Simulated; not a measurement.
Relax this structure to zero stress and force, keeping its symmetry:

```cif
data_structure
_symmetry_space_group_name_H-M 'P3m1'
_symmetry_Int_Tables_number 156
_cell_length_a 3.9077
_cell_length_b 3.9077
_cell_length_c 5.3424
_cell_angle_alpha 90.000
_cell_angle_beta 90.000
_cell_angle_gamma 120.000
_cell_volume 70.65
loop_
_atom_site_label
_atom_site_type_symbol
_atom_site_symmetry_multiplicity
_atom_site_Wyckoff_symbol
_atom_site_fract_x
_atom_site_fract_y
_atom_site_fract_z
_atom_site_occupancy
Te1 Te 1 a 0.00000 0.00000 0.25261 1
Pt1 Pt 1 b 0.33333 0.66667 0.99249 1
Se1 Se 1 c 0.66667 0.33333 0.75490 1
```

Level of theory: DFT PBE+D3(BJ), scalar-relativistic, plane waves, PAW.

Plane waves to 420 eV, a k mesh through Γ of 12×12×8 on the computed 3-atom cell and Gaussian smearing (0.10 eV); no spin polarisation.

Problem. What does it relax to?

Solution. The volume goes down by 1.73 Å³/atom to 21.82 Å³/atom, and the energy falls by 27.2 meV/atom. Final structure:
```yaml
crystal:
  lattice:
    - [3.92275, 0.00000, 0.00000]
    - [-1.96138, 3.39720, 0.00000]
    - [0.00000, 0.00000, 4.91108]
  atoms:
    - { symbol: Te, position: [0.00000, 0.00000, 0.27352] }
    - { symbol: Pt, position: [0.33333, 0.66667, 0.99069] }
    - { symbol: Se, position: [0.66667, 0.33333, 0.73579] }
```

Spin–orbit coupling is left out, which can shift energies with elements as heavy as these.